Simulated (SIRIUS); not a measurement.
# CdO (P6_3mc) in SIRIUS: further runs

Runs on CdO. Level: PBE. Tasks: single point.

Program: SIRIUS 7.10.0. These are calculated values, not measurements. Logs are shortened: lines on timing, memory, paths and dates and some standing lists are left out, and cuts for length are marked. The log counts tension as positive stress, the text compression.

**1. The crystal as given**

Symmetry: P6_3mc, No. 186, hexagonal system. The conventional cell has a = 3.644 Å, b = 3.644 Å, c = 5.728 Å, α = 90.00°, β = 90.00°, γ = 120.00°. Cd (site symmetry 3m) is surrounded by 4 O at 2.20 to 2.22 Å. Around O (site symmetry 3m) lie 4 Cd at 2.20 to 2.22 Å.

Measurements of this composition are mostly on another form, of space group No. 225.

**2. Single point, PBE**

sirius.json

```json
{
  "control": {
    "processing_unit": "cpu",
    "verbosity": 2,
    "num_bands_to_print": 37,
    "print_forces": true,
    "print_stress": true
  },
  "parameters": {
    "electronic_structure_method": "pseudopotential",
    "xc_functionals": ["XC_GGA_X_PBE", "XC_GGA_C_PBE"],
    "gk_cutoff": 10.1,
    "pw_cutoff": 20.2,
    "ngridk": [4, 4, 3],
    "shiftk": [0, 0, 0],
    "smearing": "fermi_dirac",
    "smearing_width": 0.0018374661,
    "num_bands": 37,
    "num_mag_dims": 0,
    "num_dft_iter": 100,
    "energy_tol": 1e-08,
    "density_tol": 1e-06
  },
  "iterative_solver": {
    "type": "davidson",
    "min_tolerance": 1e-09,
    "tolerance_scale": [0.1, 0.25]
  },
  "mixer": {
    "type": "anderson",
    "beta": 0.7,
    "max_history": 8
  },
  "settings": {
    "tol_ne": 1e-10,
    "pseudo_grid_cutoff": 6.5
  },
  "unit_cell": {
    "lattice_vectors": [
      [6.885962844246, 0.0, 0.0],
      [-3.442981422218, 5.963418752699, 0.0],
      [0.0, 0.0, 10.825284974432]
    ],
    "atom_coordinate_units": "lattice",
    "atom_types": ["Cd", "O"],
    "atom_files": {
      "Cd": "Cd.json",
      "O": "O.json"
    },
    "atoms": {
      "Cd": [
        [0.3333333333, 0.6666666667, 0.99866152],
        [0.6666666667, 0.3333333333, 0.49866152]
      ],
      "O": [
        [0.3333333333, 0.6666666667, 0.38623848],
        [0.6666666667, 0.3333333333, 0.88623848]
      ]
    }
  }
}
```

Potentials or basis: PseudoDojo 0.4.1 PBE standard (scalar relativistic).

Launch:

```
upf_to_json Cd.upf
upf_to_json O.upf
OMP_NUM_THREADS=1 sirius.scf --input=sirius.json --output=out.json --task=0
```

The program printed:

```text
[info] SIRIUS version : 7.10.0
[info] number of MPI ranks           : 1
[info] MPI grid                      : 1 1
[info] maximum number of OMP threads : 1
[fft] FFT context for density and potential
[fft] =====================================
[fft]   comm size                             : 1
[fft]   plane wave cutoff                     : 20.2
[fft]   grid size                             : 48 48 72   total : 165888
[fft]   grid limits                           : -23 24   -23 24   -35 36
[fft]   number of G-vectors within the cutoff : 30887
[fft]   local number of G-vectors             : 30887
[fft]   number of G-shells                    : 3066
[fft] FFT context for coarse grid
[fft] =====================================
[fft]   comm size                             : 1
[fft]   plane wave cutoff                     : 20.2
[fft]   grid size                             : 48 48 72   total : 165888
[fft]   grid limits                           : -23 24   -23 24   -35 36
[fft]   number of G-vectors within the cutoff : 30887
[fft]   local number of G-vectors             : 30887
[fft]   number of G-shells                    : 3066
[unit cell] lattice vectors
[unit cell]   a1 :       6.8859628442      0.0000000000      0.0000000000
[unit cell]   a2 :      -3.4429814222      5.9634187527      0.0000000000
[unit cell]   a3 :       0.0000000000      0.0000000000     10.8252849744
[unit cell] reciprocal lattice vectors
[unit cell]   b1 :       0.9124628537      0.5268106742     -0.0000000000
[unit cell]   b2 :       0.0000000000      1.0536213484      0.0000000000
[unit cell]   b3 :       0.0000000000     -0.0000000000      0.5804175430
[unit cell] unit cell volume :       444.52820268 [a.u.^3]
[unit cell] 1/sqrt(omega)    :         0.04742970
[unit cell] MT volume        :         0.00000000 ( 0.00%)
[unit cell] IT volume        :       444.52820268 (100.00%)
[unit cell] number of atom types : 2
[unit cell] type id : 0 symbol : Cd mt_radius :  13.670000 num_atoms : 2
[unit cell] type id : 1 symbol :  O mt_radius :   9.350000 num_atoms : 2
[unit cell] total number of atoms : 4
[unit cell] number of symmetry classes : 2
[unit cell] number of PAW atoms : 0
[unit cell] atom id  type id  class id             position                      vector_field
[unit cell] ------------------------------------------------------------------------------------------
[unit cell]      0        0        0      0.33333   0.66667   0.99866      0.00000   0.00000   0.00000
[unit cell]      1        0        0      0.66667   0.33333   0.49866      0.00000   0.00000   0.00000
[unit cell]      2        1        1      0.33333   0.66667   0.38624      0.00000   0.00000   0.00000
[unit cell]      3        1        1      0.66667   0.33333   0.88624      0.00000   0.00000   0.00000
[unit cell] atom id         position (Cartesian, a.u.)
[unit cell] ---------------------------------------------
[unit cell]      0      -0.000000    3.975613   10.810796
[unit cell]      1       3.442981    1.987806    5.398153
[unit cell]      2      -0.000000    3.975613    4.181142
[unit cell]      3       3.442981    1.987806    9.593784
[unit cell] class id : 0 atom id : 0 1
[unit cell] class id : 1 atom id : 2 3
[unit cell] minimum bond length:     4.157717
[unit cell] total number of pseudo wave-functions: 28
[sym] space group number   : 186
[sym] international symbol : P6_3mc
[... 297 lines left out ...]
[diagonalize] ik:    4   -3.358746   -3.358741   -1.929015   -1.928898   -1.928400   -1.928400   -1.928378   -1.928378   -0.290367   -0.285057    0.068241    0.068241    0.071143    0.071143    0.072790    0.088292    0.097915    0.097915    0.102510    0.102510    0.217623    0.269722    0.305983    0.305983    0.317602    0.317602    0.376877    0.438752    0.609197    0.706892    0.753488    0.753488    0.766091    0.766091    0.868984    0.915873    0.951604
[diagonalize] ik:    5   -3.358743   -3.358739   -1.928997   -1.928911   -1.928461   -1.928442   -1.928419   -1.928393   -0.286458   -0.282626    0.070947    0.074005    0.075034    0.079768    0.079800    0.086235    0.098222    0.098784    0.102782    0.108294    0.218680    0.241147    0.270619    0.287267    0.301632    0.302942    0.423701    0.483289    0.609813    0.642680    0.684571    0.728409    0.752156    0.770415    0.831564    0.901997    0.956837
[diagonalize] ik:    6   -3.358740   -3.358738   -1.928972   -1.928933   -1.928521   -1.928506   -1.928438   -1.928409   -0.282248   -0.280623    0.070420    0.076205    0.079888    0.088687    0.090690    0.097171    0.102330    0.103895    0.107880    0.110106    0.190525    0.201018    0.267508    0.268409    0.287045    0.292997    0.489193    0.520091    0.570816    0.571551    0.674511    0.730293    0.757104    0.764138    0.795272    0.893375    0.970893
[diagonalize] ik:    7   -3.358740   -3.358738   -1.928971   -1.928933   -1.928494   -1.928493   -1.928454   -1.928434   -0.282284   -0.280638    0.074972    0.076522    0.081829    0.085942    0.089783    0.090265    0.099870    0.101808    0.109800    0.115351    0.202887    0.209836    0.245917    0.267096    0.276385    0.294060    0.495076    0.540692    0.589076    0.596415    0.643387    0.650932    0.742759    0.820821    0.829572    0.895254    0.965958
[find] Charges and magnetic moments
[find] --------------------------------------------------------------------------------
[find] total charge          : 52.000000
[find] Energy
[find] --------------------------------------------------------------------------------
[find] valence_eval_sum               :     -32.79194914
[find] <rho|V^{XC}>                   :     -51.53978417
[find] <rho|E^{XC}>                   :     -56.82665003
[find] <mag|B^{XC}>                   :       0.00000000
[find] <rho|V^{H}>                    :     235.99676522
[find] one-electron contribution      :    -217.24893019 (Ha),    -434.49786039 (Ry)
[find] hartree contribution           :     117.99838261
[find] xc contribution                :     -56.82665003
[find] ewald contribution             :    -227.65261212
[find] PAW contribution               :       0.00000000
[find] smearing (-TS)                 :      -0.00017552
[find] SCF correction                 :      -0.00001026
[find] Total energy                   :    -383.72981999 (Ha),    -767.45963999 (Ry)
[find] Free energy (E-TS)             :    -383.72999552 (Ha),    -767.45999103 (Ry)
[find] band gap (eV)                  :       0.00000000
[find] Efermi                         :       0.32418406
[find] iteration : 11, RMS : 1.857058032217e-07, energy difference : -2.027718437603e-09
[find] Hartree energy of density residual : 7.345599026514e-12
[find] bands are converged : true
[find] iterative solver converged : true
[find] converged after 12 SCF iterations!
[find] Charges and magnetic moments
[find] --------------------------------------------------------------------------------
[find] total charge          : 52.000000
[find] Energy
[find] --------------------------------------------------------------------------------
[find] valence_eval_sum               :     -32.79194914
[find] <rho|V^{XC}>                   :     -51.53978417
[find] <rho|E^{XC}>                   :     -56.82665003
[find] <mag|B^{XC}>                   :       0.00000000
[find] <rho|V^{H}>                    :     235.99676522
[find] one-electron contribution      :    -217.24893019 (Ha),    -434.49786039 (Ry)
[find] hartree contribution           :     117.99838261
[find] xc contribution                :     -56.82665003
[find] ewald contribution             :    -227.65261212
[find] PAW contribution               :       0.00000000
[find] smearing (-TS)                 :      -0.00017552
[find] SCF correction                 :      -0.00001026
[find] Total energy                   :    -383.72981999 (Ha),    -767.45963999 (Ry)
[find] Free energy (E-TS)             :    -383.72999552 (Ha),    -767.45999103 (Ry)
[find] band gap (eV)                  :       0.00000000
[find] Efermi                         :       0.32418406
[ground_state] === stress tensor components [kbar] ===
[ground_state] === stress_kin ===
[ground_state] -64061.028550   -0.000001   -0.000000
[ground_state]    -0.000001-64061.028549    0.000000
[ground_state]    -0.000000    0.000000-64116.295253
[ground_state] === stress_har ===
[ground_state] -25522.802865   -0.000000    0.000000
[ground_state]    -0.000000-25522.802865    0.000000
[ground_state]     0.000000    0.000000-27051.392345
[ground_state] === stress_ewald ===
[ground_state] 50738.634352    0.000001   -0.000000
[ground_state]     0.00000150738.634351   -0.000000
[ground_state]    -0.000000   -0.00000049194.166089
[ground_state] === stress_vloc ===
[ground_state] 35461.001633    0.000001    0.000000
[ground_state]     0.00000135461.001632    0.000000
[ground_state]     0.000000    0.00000038549.858693
[ground_state] === stress_xc ===
[ground_state] -3089.907983   -0.000000   -0.000000
[ground_state]    -0.000000-3089.907983    0.000000
[ground_state]    -0.000000    0.000000-3088.426442
[ground_state] === stress_core ===
[ground_state] 13229.167606    0.000000   -0.000000
[ground_state]     0.00000013229.167606    0.000000
[ground_state]    -0.000000    0.00000013227.904286
[ground_state] === stress_nonloc ===
[ground_state] -6781.177503   -0.000000    0.000000
[ground_state]    -0.000000-6781.177503    0.000000
[ground_state]     0.000000    0.000000-6740.483602
[ground_state] === stress_us_nl ===
[ground_state] -6781.177503   -0.000000    0.000000
[ground_state]    -0.000000-6781.177503    0.000000
[ground_state]     0.000000    0.000000-6740.483602
[ground_state] === stress_total ===
[ground_state]   -26.113310   -0.000000   -0.000000
[ground_state]    -0.000000  -26.113310    0.000000
[ground_state]    -0.000000    0.000000  -24.668573
[ground_state] ==== total Forces in Ha/bohr =====
[ground_state] atom:    0, force:      -0.0000000     -0.0000000     -0.0000500
[ground_state] atom:    1, force:       0.0000000      0.0000000     -0.0000500
[ground_state] atom:    2, force:      -0.0000000      0.0000000      0.0000517
[ground_state] atom:    3, force:       0.0000000     -0.0000000      0.0000517
[ground_state] ==== ultrasoft contribution from Qij =====
[ground_state] atom:    0, force:       0.0000000      0.0000000      0.0000000
[ground_state] atom:    1, force:       0.0000000      0.0000000      0.0000000
[ground_state] atom:    2, force:       0.0000000      0.0000000      0.0000000
[ground_state] atom:    3, force:       0.0000000      0.0000000      0.0000000
[ground_state] ==== non-local contribution from Beta-projector =====
[ground_state] atom:    0, force:      -0.0000000     -0.0000000     -0.0194382
[ground_state] atom:    1, force:       0.0000000      0.0000000     -0.0194382
[ground_state] atom:    2, force:      -0.0000000      0.0000000     -0.0039120
[ground_state] atom:    3, force:       0.0000000     -0.0000000     -0.0039120
[ground_state] ==== contribution from local potential =====
[ground_state] atom:    0, force:      -0.0000000     -0.0000000      0.1397256
[ground_state] atom:    1, force:      -0.0000000      0.0000000      0.1397256
[ground_state] atom:    2, force:       0.0000000     -0.0000000     -0.1175614
[ground_state] atom:    3, force:       0.0000000      0.0000000     -0.1175614
[ground_state] ==== contribution from core density =====
[ground_state] atom:    0, force:       0.0000000     -0.0000000      0.0011530
[ground_state] atom:    1, force:      -0.0000000      0.0000000      0.0011530
[ground_state] atom:    2, force:       0.0000000      0.0000000      0.0000348
[ground_state] atom:    3, force:      -0.0000000      0.0000000      0.0000348
[ground_state] ==== Ewald forces from ions =====
[ground_state] atom:    0, force:       0.0000000     -0.0000000     -0.1214901
[ground_state] atom:    1, force:      -0.0000000      0.0000000     -0.1214901
[ground_state] atom:    2, force:      -0.0000000      0.0000000      0.1214901
[ground_state] atom:    3, force:       0.0000000      0.0000000      0.1214901
[~DFT_ground_state] local op. applied: 8366
[~DFT_ground_state] evp. work count: 929.058
[~DFT_ground_state] number of iterative solver steps: 444
```

Wall time 72 s (1 thread of Arm Neoverse V1, shared host); peak memory 0.41 GiB.

Results:

| Item | Value |
| --- | --- |
| Free energy | -10441.8251 eV |
| Pressure | 2.6 GPa |
| Band gap on the k mesh | none (metal or under the smearing width) |

Forces on the atoms (eV/Å):
```
Cd   0.000  0.000 -0.003
Cd   0.000  0.000 -0.003
O    0.000  0.000  0.003
O    0.000  0.000  0.003
```

Stress tensor (GPa, compression positive):
```
2.61 0.00 0.00
0.00 2.61 0.00
0.00 0.00 2.47
```

Caveat: the k mesh is coarse (spacing up to 0.50 Å⁻¹), so the values aren't converged.

**3. Single point, PBE**

Edit sirius.json of step 2 so:

```diff
@@ -4,3 +4,3 @@
     "verbosity": 2,
-    "num_bands_to_print": 37,
+    "num_bands_to_print": 27,
     "print_forces": true,
@@ -11,4 +11,4 @@
     "xc_functionals": ["XC_GGA_X_PBE", "XC_GGA_C_PBE"],
-    "gk_cutoff": 10.1,
-    "pw_cutoff": 20.2,
+    "gk_cutoff": 6.4,
+    "pw_cutoff": 20.0,
     "ngridk": [4, 4, 3],
@@ -17,3 +17,3 @@
     "smearing_width": 0.0018374661,
-    "num_bands": 37,
+    "num_bands": 27,
     "num_mag_dims": 0,
@@ -34,4 +34,3 @@
   "settings": {
-    "tol_ne": 1e-10,
-    "pseudo_grid_cutoff": 6.5
+    "tol_ne": 1e-10
   },
```

Potentials or basis: GBRV 1.5 PBE (ultrasoft).

Launch:

```
upf_to_json cd_pbe_v1.uspp.F.UPF
upf_to_json o_pbe_v1.2.uspp.F.UPF
OMP_NUM_THREADS=1 sirius.scf --input=sirius.json --output=out.json --task=0
```

The program printed:

```text
[info] SIRIUS version : 7.10.0
[info] number of MPI ranks           : 1
[info] MPI grid                      : 1 1
[info] maximum number of OMP threads : 1
[fft] FFT context for density and potential
[fft] =====================================
[fft]   comm size                             : 1
[fft]   plane wave cutoff                     : 20
[fft]   grid size                             : 48 48 72   total : 165888
[fft]   grid limits                           : -23 24   -23 24   -35 36
[fft]   number of G-vectors within the cutoff : 29969
[fft]   local number of G-vectors             : 29969
[fft]   number of G-shells                    : 2977
[fft] FFT context for coarse grid
[fft] =====================================
[fft]   comm size                             : 1
[fft]   plane wave cutoff                     : 12.8
[fft]   grid size                             : 32 32 48   total : 49152
[fft]   grid limits                           : -15 16   -15 16   -23 24
[fft]   number of G-vectors within the cutoff : 7838
[fft]   local number of G-vectors             : 7838
[fft]   number of G-shells                    : 856
[unit cell] lattice vectors
[unit cell]   a1 :       6.8859628442      0.0000000000      0.0000000000
[unit cell]   a2 :      -3.4429814222      5.9634187527      0.0000000000
[unit cell]   a3 :       0.0000000000      0.0000000000     10.8252849744
[unit cell] reciprocal lattice vectors
[unit cell]   b1 :       0.9124628537      0.5268106742     -0.0000000000
[... 427 lines left out ...]
[ground_state]    -0.000000-3901.326577    0.000000
[ground_state]     0.000000    0.000000-3898.185220
[ground_state] === stress_us_nl ===
[ground_state]  1339.778843    0.000000    0.000000
[ground_state]     0.000000 1339.778843   -0.000000
[ground_state]     0.000000   -0.000000 1352.531650
[ground_state] === stress_total ===
[ground_state]   -33.589778   -0.000000   -0.000000
[ground_state]    -0.000000  -33.589778    0.000000
[ground_state]    -0.000000    0.000000  -31.352762
[ground_state] ==== total Forces in Ha/bohr =====
[ground_state] atom:    0, force:       0.0000000     -0.0000000     -0.0001105
[ground_state] atom:    1, force:       0.0000000      0.0000000     -0.0001105
[ground_state] atom:    2, force:      -0.0000000      0.0000000      0.0001193
[ground_state] atom:    3, force:       0.0000000     -0.0000000      0.0001193
[ground_state] ==== ultrasoft contribution from Qij =====
[ground_state] atom:    0, force:       0.0000000     -0.0000000     -0.0059068
[ground_state] atom:    1, force:      -0.0000000     -0.0000000     -0.0059068
[ground_state] atom:    2, force:       0.0000000     -0.0000000      0.0000128
[ground_state] atom:    3, force:       0.0000000     -0.0000000      0.0000128
[ground_state] ==== non-local contribution from Beta-projector =====
[ground_state] atom:    0, force:       0.0000000     -0.0000000      0.0002037
[ground_state] atom:    1, force:       0.0000000      0.0000000      0.0002037
[ground_state] atom:    2, force:      -0.0000000      0.0000000     -0.0035582
[ground_state] atom:    3, force:       0.0000000     -0.0000000     -0.0035582
[ground_state] ==== contribution from local potential =====
[ground_state] atom:    0, force:       0.0000000      0.0000000      0.0782435
[ground_state] atom:    1, force:       0.0000000     -0.0000000      0.0782435
[ground_state] atom:    2, force:      -0.0000000      0.0000000     -0.0692262
[ground_state] atom:    3, force:      -0.0000000      0.0000000     -0.0692262
[ground_state] ==== contribution from core density =====
[ground_state] atom:    0, force:       0.0000000      0.0000000      0.0002411
[ground_state] atom:    1, force:      -0.0000000      0.0000000      0.0002411
[ground_state] atom:    2, force:       0.0000000     -0.0000000     -0.0000028
[ground_state] atom:    3, force:       0.0000000      0.0000000     -0.0000028
[ground_state] ==== Ewald forces from ions =====
[ground_state] atom:    0, force:       0.0000000     -0.0000000     -0.0728940
[ground_state] atom:    1, force:      -0.0000000      0.0000000     -0.0728940
[ground_state] atom:    2, force:       0.0000000     -0.0000000      0.0728940
[ground_state] atom:    3, force:       0.0000000      0.0000000      0.0728940
[~DFT_ground_state] local op. applied: 7366
[~DFT_ground_state] evp. work count: 1167.79
[~DFT_ground_state] number of iterative solver steps: 344
```

Wall time 21 s (1 thread of Arm Neoverse V1, shared host); peak memory 0.4 GiB.

Results:

```yaml
Free_energy: -4000.6218 eV
Pressure: 3.3 GPa
Largest_force: 0.006 eV/Å
Band_gap_on_the_k_mesh: none (metal or under the smearing width)
```

Forces in eV/Å, atoms in the order of the input:
```
Cd   0.000  0.000 -0.006
Cd   0.000  0.000 -0.006
O    0.000  0.000  0.006
O    0.000  0.000  0.006
```

Stress tensor (GPa, compression positive):
```
3.36 0.00 0.00
0.00 3.36 0.00
0.00 0.00 3.14
```

Caveat: the k mesh is coarse (spacing up to 0.50 Å⁻¹), so the values aren't converged.

[end of part 1 of 2]
